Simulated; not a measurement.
The system is LaCoO3.

```
La Co O
1.0
     2.71067    1.56500    4.32848
    -2.71067    1.56500    4.32848
     0.00000   -3.13001    4.32848
La Co O
2 2 6
Direct
  0.75000 0.75000 0.75000
  0.25000 0.25000 0.25000
  0.50000 0.50000 0.50000
  0.00000 0.00000 0.00000
  0.69785 0.25000 0.80215
  0.25000 0.80215 0.69785
  0.80215 0.69785 0.25000
  0.30215 0.75000 0.19785
  0.75000 0.19785 0.30215
  0.19785 0.30215 0.75000
```

Below is the output of the program for this cell. Logs are shortened: lines on timing, memory, paths and dates and some standing lists are left out, and cuts for length are marked.

```text
Warning: RAYON_NUM_THREADS=4 ignored (pool sized by the plan → 4); use --threads N
Engine: dft, x86_64-unknown-linux-gnu
Pseudopotentials: kind: paw
Pseudopotential: La, paw, valence charge 11, recommended cutoff 420 eV (normal), La.paw
Pseudopotential: Co, paw, valence charge 17, recommended cutoff 420 eV (normal), Co.paw
Pseudopotential: O, paw, valence charge 6, recommended cutoff 420 eV (normal), O.paw
Functional definition: PBE
  parameter kappa = 0.804
  parameter beta = 0.06672455060314922
  exchange = pbe_x(kappa = kappa, mu = beta*pi^2/3)
  correlation = pbe_c(beta = beta)
Crystal: 10 atoms, lattice volume = 110.174 Å³
Basis set: ecut = 420 eV, 2133 PW (Γ), exchange–correlation on 72×72×72 points (8 copies of the dense FFT grid, shifted against one another)
Bands: 58, of which v1, the nominal top of the filled ones, is band 46 counted from 1 (45 counted from 0)
Symmetry: 12 space group operations
Space group: R-3c (ITA 167), of the structure as read, at distance tolerance 4.8e-5 Å
Magnetic group: BNS 167.103 (UNI 1333), of the structure as read, at distance tolerance 4.8e-5 Å
k-points: 32 of 216
[... 114 lines left out ...]
  E_closure    = 0.000000  (closes the sum)
  Σ components = -26164.376965   (vs F -26164.376965, Δ=0.00e0)
--- Forces (eV/Å), atoms counted from 1 ---
  atom   1  La     0.00141969     0.00248778    -0.00000201
  atom   2  La    -0.00141969    -0.00248778     0.00000201
  atom   3  Co     0.00000000     0.00000000     0.00000000
  atom   4  Co     0.00000000     0.00000000     0.00000000
  atom   5  O     -0.08589833    -0.14874995    -0.00000981
  atom   6  O     -0.08675367     0.16965473     0.01570224
  atom   7  O      0.19027684     0.00966092    -0.01571452
  atom   8  O      0.08589833     0.14874995     0.00000981
  atom   9  O      0.08675367    -0.16965473    -0.01570224
  atom  10  O     -0.19027684    -0.00966092     0.01571452
  max |Σ_I F_I| component: 3.47e-18 eV/Å
--- Stress (GPa, compression-positive) ---
        4.339971      -0.068569       0.091246
       -0.068577       4.260868      -0.052691
        0.091253      -0.052684       4.040120
  P = ⅓ Tr σ = 4.2137 GPa (42.137 kbar)
--- Band table (eV; the first three rows and the last of 224) ---
  k-point 0 ↑: bands = ["-81.4327", "-81.4279", "-44.7706", "-44.7651", "-44.7271", "-44.6966", "-44.6642", "-44.6422", "-17.3560", "-17.1065", "-5.1424", "-4.2565", "-4.2468", "-4.1370", "-4.1318", "-3.9728", "-1.5554", "-1.1790", "-1.1712", "-0.9284", "-0.7828", "-0.7816", "6.4925", "8.3087", "8.3625", "9.0509", "9.0536", "9.2706", "9.4132", "9.4784", "9.5603", "10.9142", "11.1724", "11.1932", "11.6551", "11.7041", "11.7600", "12.2222", "12.2762", "12.2817", "12.3629", "12.4840", "12.5024", "13.2970", "13.5120", "13.9807", "14.1567", "14.3655", "17.0083", "17.0166", "17.0340", "17.1199", "17.5567", "17.5580", "17.6002", "17.6874", "17.8346", "17.8491"]
  k-point 1 ↑: bands = ["-81.4327", "-81.4279", "-44.7706", "-44.7651", "-44.7271", "-44.6966", "-44.6642", "-44.6422", "-17.3371", "-17.1211", "-5.2267", "-4.5211", "-4.2848", "-4.1700", "-4.0797", "-3.9473", "-1.4399", "-1.1957", "-0.9298", "-0.7928", "-0.7209", "-0.6199", "6.6921", "8.3618", "8.4162", "8.7064", "8.9851", "9.1805", "9.1948", "9.4620", "9.5127", "10.4993", "10.6211", "11.2152", "11.4876", "11.6688", "11.7177", "11.8801", "12.1496", "12.2179", "12.5746", "12.6258", "12.6953", "13.6087", "13.7545", "13.8922", "14.1485", "14.3691", "16.7538", "16.8534", "17.1722", "17.1869", "17.5436", "17.5530", "17.5894", "17.7008", "17.7962", "17.8333"]
  k-point 2 ↑: bands = ["-81.4327", "-81.4279", "-44.7706", "-44.7651", "-44.7271", "-44.6966", "-44.6642", "-44.6422", "-17.2870", "-17.1625", "-5.3225", "-4.9466", "-4.3291", "-4.2683", "-4.0220", "-3.9628", "-1.2180", "-1.1252", "-0.6365", "-0.6230", "-0.4318", "-0.2901", "7.1386", "8.0150", "8.5066", "8.5582", "8.7890", "8.9288", "8.9790", "9.4278", "9.4754", "9.9515", "9.9741", "10.4361", "11.2721", "11.4424", "11.4670", "11.7098", "12.0738", "12.0754", "12.8901", "12.9766", "13.0554", "13.6514", "13.6872", "13.7588", "14.6659", "14.7384", "16.1863", "16.2489", "17.3758", "17.4236", "17.5257", "17.5431", "17.5948", "17.7167", "17.7319", "17.7606"]
  k-point 111 ↓: bands = ["-81.4327", "-81.4279", "-44.7706", "-44.7651", "-44.7271", "-44.6966", "-44.6642", "-44.6421", "-17.2213", "-17.2213", "-5.0914", "-5.0912", "-4.3261", "-4.3255", "-4.3190", "-4.3187", "-0.6804", "-0.6797", "-0.6764", "-0.6760", "-0.2584", "-0.2584", "7.6940", "7.6951", "8.6798", "8.6810", "8.7210", "8.7220", "9.3903", "9.3922", "9.5942", "9.5960", "9.6674", "9.6685", "11.3460", "11.3537", "11.3578", "11.3736", "11.4365", "11.4374", "13.3099", "13.3149", "13.4094", "13.4127", "13.5079", "13.5126", "15.3533", "15.3573", "15.4323", "15.4332", "17.5668", "17.5675", "17.5717", "17.5719", "17.6579", "17.6580", "17.7400", "17.7401"]
```

Task: Write the input and the command behind it.

Result: Single point with PBE, collinear spin, ferromagnetic start. The files as run (others can give the same):

input.yaml
```yaml
crystal:
  lattice:
    - [2.7106652673, 1.5650033217, 4.3284811391]
    - [-2.7106652673, 1.5650033217, 4.3284811391]
    - [0.0, -3.1300066435, 4.3284811391]
  atoms:
    - { symbol: La, position: [0.75, 0.75, 0.75] }
    - { symbol: La, position: [0.25, 0.25, 0.25] }
    - { symbol: Co, position: [0.5, 0.5, 0.5], spin: 2.0 }
    - { symbol: Co, position: [0.0, 0.0, 0.0], spin: 2.0 }
    - { symbol: O, position: [0.69785, 0.25, 0.80215] }
    - { symbol: O, position: [0.25, 0.80215, 0.69785] }
    - { symbol: O, position: [0.80215, 0.69785, 0.25] }
    - { symbol: O, position: [0.30215, 0.75, 0.19785] }
    - { symbol: O, position: [0.75, 0.19785, 0.30215] }
    - { symbol: O, position: [0.19785, 0.30215, 0.75] }
hamiltonian:
  xc: pbe
  pseudopotentials: { kind: paw }
magnetization:
  spin_polarized: true
kpoints:
  mp_grid: { grid: [6, 6, 6] }
scf:
  occupations: { method: gaussian, width: 0.015 }
output:
  forces: true
  stress: true
  eigenvalues: true
```

Potentials or basis: built-in PAW.
The run is started by
```bash
$ dft run input.yaml --threads 4 --pin off --max-ram 11264MiB --backend cpu --events-out ev --progress --plain --runs-dir out
```

Caveat: the pressure holds a Pulay correction of +0.7 GPa for the finite cutoff; semilocal functionals often make such compounds metallic where correlation or magnetic order opens a gap, which also shifts bond lengths; the starting moments weren't kept.

The PBE single point behind this (10 atoms in its input) took 7.3 min of wall time on 4 threads of Intel Xeon at 2.7 GHz, with a peak memory of 4.1 GiB. The host was shared with other jobs. The program was a development build.
